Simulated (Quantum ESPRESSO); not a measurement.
The system is CSO.

```xyz
3
Lattice="2.6007 -3.6279 0.0000 2.6007 3.6279 0.0000 -0.9310 0.0000 4.1416" Properties=species:S:1:pos:R:3 pbc="T T T"
S     0.6916    0.0000    4.1354
O     3.6703    0.0000    1.8075
C     2.7876    0.0000    1.0286
```

The cell comes from a database or a generator and needn't be the stable form of this composition.

Base run:

- Program: Quantum ESPRESSO 7.5
- Functional: BLYP
- Potentials or basis: GBRV 1.5 PBE
- Cutoff: 612 eV
- Density cutoff: 4898 eV
- k mesh: 4 × 4 × 4, shifted
- Occupations: fermi-dirac, width 0.05 eV
- Spin: no spin polarisation

Its results: pressure 0.9 GPa; largest force 0.721 eV/Å; electronic dielectric tensor (diagonal) 2.38, 1.82, 2.27.

Q: After a change of settings the same cell gave: pressure -2.1 GPa; largest force 1.149 eV/Å; electronic dielectric tensor (diagonal) 2.41, 1.85, 2.31. Which change was it?
A. functional from BLYP to PBEsol; potentials or basis from GBRV 1.5 PBE to GBRV 1.5 PBEsol
B. functional from BLYP to WC
C. functional from BLYP to LDA; potentials or basis from GBRV 1.5 PBE to GBRV 1.5 LDA
D. functional from BLYP to AM05

A: C.

Caveats: the potentials were made for another functional, which shifts forces and pressure (some runs); forces of over 1 eV/Å show positions far from the minimum, so gaps and moduli don't describe the material at rest (some runs).

Run times: 5 timed runs behind this (inputs of 3 atoms) took 1.7 to 2 min of wall time each (median 2 min), on one thread of Intel Xeon 6975P-C (Granite Rapids). The hosts were shared with other jobs, which can slow a run.
